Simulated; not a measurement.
Crystal: BW.

```
CELL_PARAMETERS angstrom
1.58091 -4.24112 0.00000
1.58091 4.24112 0.00000
0.00000 0.00000 3.09513
ATOMIC_POSITIONS crystal
W 0.14461 0.85539 0.25000
W 0.85539 0.14461 0.75000
B 0.43898 0.56102 0.25000
B 0.56102 0.43898 0.75000
```

The cell comes from a database or a generator and needn't be the stable form of this composition.

A run of the program on this cell left the log below. Logs are shortened: lines on timing, memory, paths and dates and some standing lists are left out, and cuts for length are marked.

```text
Warning: output.stress: scf.convergence.dr2_threshold = 1e-7 eV (the SCF's general default) is looser than the 4e-10 eV advised for a printed stress (1e-10 eV for each atom of the cell: 4). What an SCF threshold leaves in a stress goes as its square root, and in the free energy as the threshold itself, and one threshold admits the most on a small cell: of the crystals measured, under no hybrid functional and no lock of the moments, on runs that ended without the residual-converged pass, on stresses that held no estimate of that error, the worst erred by over 100 MPa in a component at 1e-7 eV an atom and by under 5 at 1e-10. Set scf.convergence.dr2_threshold to 4e-10 eV or tighter. The threshold is an SCF's pass mark: one that does not reach it within its budget of iterations ends unconverged, or closes short of it on a stop that the run arms, and scf.convergence.dr2_threshold's page says what that costs each kind of run
Warning: output.stress: scf.exx.energy_threshold = 1e-6 eV is looser than the 4e-8 eV advised for a stress under a hybrid functional (1e-8 eV for each atom of the cell: 4). Every SCF of the exchange loop can meet its threshold on dr2 while the loop round them stops early: no threshold on dr2 bounds what that leaves in the stress. Set scf.exx.energy_threshold to 4e-8 eV or tighter. The threshold is the loop's pass mark: a loop that does not reach it within its budget of cycles ends unconverged, and scf.exx.energy_threshold's page has the law
GPUs: using 1 of 1 available (devices: 1).
Engine: dft, x86_64-unknown-linux-gnu
Pseudopotentials: kind: paw
Pseudopotential: W, paw, valence charge 14, recommended cutoff 500 eV (meta_gga), W.paw
Pseudopotential: B, paw, valence charge 3, recommended cutoff 500 eV (meta_gga), B.paw
Functional definition: r2SCAN0
  parameter a = 0.25
  parameter k0 = 0.174
  parameter k1 = 0.065
  parameter a1 = 4.9479
  exchange = (1 - a)*r2scan_x(k0 = k0, k1 = k1, a1 = a1) + a*exact_x
  correlation = r2scan_c
device memory: the entry about to start is reckoned to put 0.9 GiB on a device that reports 70.6 GiB free (of which the cap on the GPU budget leaves the run 18.0 GiB)
GPU FFT provider: cuFFT
GPU libraries: cuBLAS 13.8.2, cuFFT 12.4.0, cuSOLVER 12.3.4
Crystal: 4 atoms, lattice volume = 41.504 Å³
Basis set: ecut = 500 eV, 1037 PW (Γ), exchange–correlation on 144×144×96 points (64 copies of the dense FFT grid, shifted against one another)
Bands: 21, of which v1, the nominal top of the filled ones, is band 17 counted from 1 (16 counted from 0)
Symmetry: 8 space group operations
Space group: Cmcm (ITA 63), of the structure as read, at distance tolerance 3.5e-5 Å
k-points: 27 of 125
Non-local potential: W, projectors of the file, l = 0: 3, l = 1: 2, l = 2: 2, l = 3: 1
Non-local potential: B, projectors of the file, l = 0: 2, l = 1: 2, l = 2: 1
PAW form: soft (Blöchl's): semilocal exchange-correlation on the pseudo side does not see the compensation charge
[... 95 lines left out ...]
Frozen-core exchange: fock
Harris-Foulkes:  -21100.911765 eV  (|F-HF|=1.09e-11)
Internal energy: -21100.909533 eV  (E = F + TS)
E sigma→0 (E₀):  -21100.910649 eV
Entropy (-TS):   -0.002232 eV (-0.558 meV/atom)
Fermi energy:    21.927262 eV
--- Per-component energies (eV) ---
  E_band       = -222.144774
  E_kinetic    = 1003.730516
  E_local      = -1276.432642  (includes V_loc(G=0)·N_el)
  E_nonlocal   = 23.490584
  E_hartree    = 470.056949
  E_xc         = -437.777810
  E_vxc        = -465.492191  (∫ρ·V_xc dr)
  E_exx        = -106.260562  (= α·E_x^exact, valence–valence)
  E_paw        = -17356.607756  (= ΣΔE_a)
  E_vpaw       = -256.512552  (= ΣTr[D̂ρ^β])
  E_aug_tail   = -0.000095  (compensation charges beyond the density's cutoff)
  E_vtau       = 21.478840  (kinetic-family band-sum trace: ∫τ·v_τ [+ j·A + Jᵃ·Aᵃ] dr)
  E_ewald      = -3414.381481
  E_core_change = -6.727237  (= ΣΔE_core)
  E_smearing   = -0.002232  (= −TS)
  E_closure    = 0.000000  (closes the sum)
  Σ components = -21100.911765   (vs F -21100.911765, Δ=-3.64e-12)
--- Forces (eV/Å), atoms counted from 1 ---
  atom   1  W      0.00000000     0.11625875     0.00000000
  atom   2  W      0.00000000    -0.11625875     0.00000000
  atom   3  B      0.00000000     0.08107435     0.00000000
  atom   4  B      0.00000000    -0.08107435     0.00000000
  max |Σ_I F_I| component: 0.00e0 eV/Å
--- Stress (GPa, compression-positive) ---
       -6.682646       0.000000       0.000000
        0.000000      -9.493187       0.000000
        0.000000       0.000000      -4.064380
  P = ⅓ Tr σ = -6.7467 GPa (-67.467 kbar)
--- Band table (eV; the first three rows and the last of 27) ---
  k-point 0: bands = ["-58.7207", "-58.5857", "-21.6601", "-21.1652", "-21.1498", "-20.8891", "-20.6864", "-20.6806", "4.7327", "10.7782", "14.9613", "15.3237", "15.7888", "15.9580", "18.0639", "19.6814", "20.3966", "21.3084", "23.2982", "23.8959", "24.7272"]
  k-point 1: bands = ["-58.7024", "-58.5927", "-21.5641", "-21.2643", "-21.1086", "-20.9011", "-20.8668", "-20.7543", "5.4973", "11.4321", "13.3289", "15.2909", "15.8431", "16.5004", "17.2394", "17.9275", "20.7715", "22.6886", "23.3478", "24.1836", "24.7667"]
  k-point 2: bands = ["-58.6592", "-58.6174", "-21.3860", "-21.3730", "-21.1343", "-21.0212", "-20.9611", "-20.9402", "7.4921", "10.1643", "13.3770", "14.9276", "15.2730", "15.7485", "16.6333", "16.6871", "23.7983", "24.2813", "24.2989", "25.2402", "25.9103"]
  k-point 26: bands = ["-58.6491", "-58.6278", "-21.6812", "-21.6149", "-21.0483", "-20.9159", "-20.8002", "-20.7242", "7.9410", "9.9653", "13.0218", "15.1113", "16.2486", "16.7396", "16.8377", "18.0984", "19.5303", "21.5164", "22.1528", "23.3138", "24.3792"]
```

What input gives this log?

Single point with r2SCAN0, no spin polarisation. The files as run (others can give the same):

input
```
crystal:
  lattice:
    - [1.58090606, -4.24111568, 0.0]
    - [1.58090606, 4.24111568, 0.0]
    - [0.0, 0.0, 3.0951265]
  atoms:
    - { symbol: W, position: [0.14461477, 0.85538523, 0.25] }
    - { symbol: W, position: [0.85538523, 0.14461477, 0.75] }
    - { symbol: B, position: [0.43897816, 0.56102184, 0.25] }
    - { symbol: B, position: [0.56102184, 0.43897816, 0.75] }
hamiltonian:
  xc: r2scan0
  pseudopotentials: { kind: paw }
kpoints:
  mp_grid: { grid: [5, 5, 5] }
scf:
  occupations: { method: fermi_dirac, width: 0.05 }
output:
  forces: true
  stress: true
  eigenvalues: true
```

Caveat: the k mesh is coarse (spacing up to 0.42 Å⁻¹), so the values aren't converged, least of all with exact exchange; the PAW data sets come from PBE, with cores solved anew for the run's functional, which leaves a small shift of forces and pressure; the thresholds are loose for stress.

The r2SCAN0 single point behind this (4 atoms in its input) needed 24 s on one NVIDIA H100 GPU, with 2 threads of AMD EPYC 7R13 (Zen 3). The host was shared with other jobs. The program was a development build.
